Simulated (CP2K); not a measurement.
The system is CrBr2.

```
Br Cr
1.0
     4.16837    0.00000    0.00000
     2.55970    3.28987    0.00000
    -0.65297   -0.31928    6.46595
Br Cr
2 1
Direct
  0.35423 0.35423 0.76677
  0.64577 0.64577 0.23323
  0.00000 0.00000 0.00000
```

The cell is a database's computed one.

| Item | Value |
| --- | --- |
| Program | CP2K 2026.2 |
| Task | single point |
| Functional | PBE |
| Potentials or basis | POTENTIAL_UZH Br GTH-PBE-q7; GTH_POTENTIALS Cr GTH-PBE-q14; TZVP-MOLOPT-PBE-GTH, TZVP-MOLOPT-SR-GTH basis |
| Density cutoff | 6803 eV |
| k mesh | 8 × 8 × 4 |
| Occupations | fermi-dirac, width 0.05 eV |
| Spin | collinear spin, ferromagnetic start |
| Starting moments | [0.0, 0.0, 3.0] μB |

On this cell: pressure 0.0 GPa; largest force 0.046 eV/Å; net moment 4.00 μB per cell; site moments Br -0.09; Cr +4.18 μB.

The same run follows on a disturbed copy (atoms moved at random, drawn with an rms of 0.05 Å):

```xyz
3
Lattice="4.1684 0.0000 0.0000 2.5597 3.2899 0.0000 -0.6530 -0.3193 6.4659" Properties=species:S:1:pos:R:3 pbc="T T T"
Br    1.8396    0.9017    4.9548
Br    4.2720    2.0432    1.4943
Cr    0.0033   -0.0406   -0.0192
```

Question: What changes?

Answer: The energy moves by +3.5 meV/atom; pressure -0.4 GPa; largest force 0.276 eV/Å; net moment 4.00 μB per cell; site moments Br -0.09; Cr +4.18 μB.

Forces on the atoms (eV/Å):
```
Br   0.114 -0.129  0.051
Br  -0.145 -0.049 -0.229
Cr   0.044  0.182  0.155
```

Stress tensor (GPa, compression positive):
```
-0.65  0.13 -0.65
 0.13 -0.24  0.22
-0.65  0.22 -0.36
```

The forces don't sum to zero, so they hold noise of the program's grid.

Caveats: the basis of atomic orbitals isn't converged, which shifts pressures, moduli and gaps; this functional lacks dispersion, which binds the layers, so the pressure and a relaxed spacing across them are unreliable (some runs).

Of two timed runs behind this (PBE single point; inputs of 3 atoms), the shorter took 77 s of wall time and the longer 1.7 min, on one thread of Intel Xeon Platinum 8488C (Sapphire Rapids). Launch command: `OMP_NUM_THREADS=1 cp2k.psmp -i crbr2_scf.inp -o crbr2_scf.out`. The hosts were shared with other jobs, which can slow a run.
